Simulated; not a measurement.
# Si2Ni: the effect of functional

Crystal: Si2Ni.

```
Ni Si
1.0
     0.00000    2.75601    2.75601
     2.75601    0.00000    2.75601
     2.75601    2.75601    0.00000
Ni Si
1 2
Direct
  0.00000 0.00000 0.00000
  0.75000 0.75000 0.75000
  0.25000 0.25000 0.25000
```

The cell isn't the ideal one: volume scaled by 1.06.

Alike in all runs:

- Program: an electronic-structure code
- Task: single point
- Potentials or basis: all-electron LAPW, scalar-relativistic
- Basis error allowed: 0.002 eV/atom
- k mesh: 9 × 9 × 9
- Occupations: fermi-dirac, width 0.05 eV
- Spin: collinear spin, ferromagnetic start
- Starting moments: [1.0, 0.0, 0.0] μB

| functional | cutoff | pressure (GPa) |
| --- | --- | --- |
| LDA | 256 eV (chosen from the basis error) | ? |
| PBEsol | 256 eV (chosen from the basis error) | -8.8 |
| r2SCAN | 255 eV (chosen from the basis error) | -9.0 |

Problem. What does the run with functional LDA give?

Solution. Pressure -11.9 GPa.

Caveats: the starting moments weren't kept.

Wall-clock times with 3 atoms in the input: LDA single point, 6.2 s; PBEsol single point, 8.7 s; r2SCAN single point, 14 s. They ran on 4 threads of AMD EPYC 7R43 (Zen 3). This isn't a like-for-like benchmark. The hosts were shared with other jobs. The program was a development build.
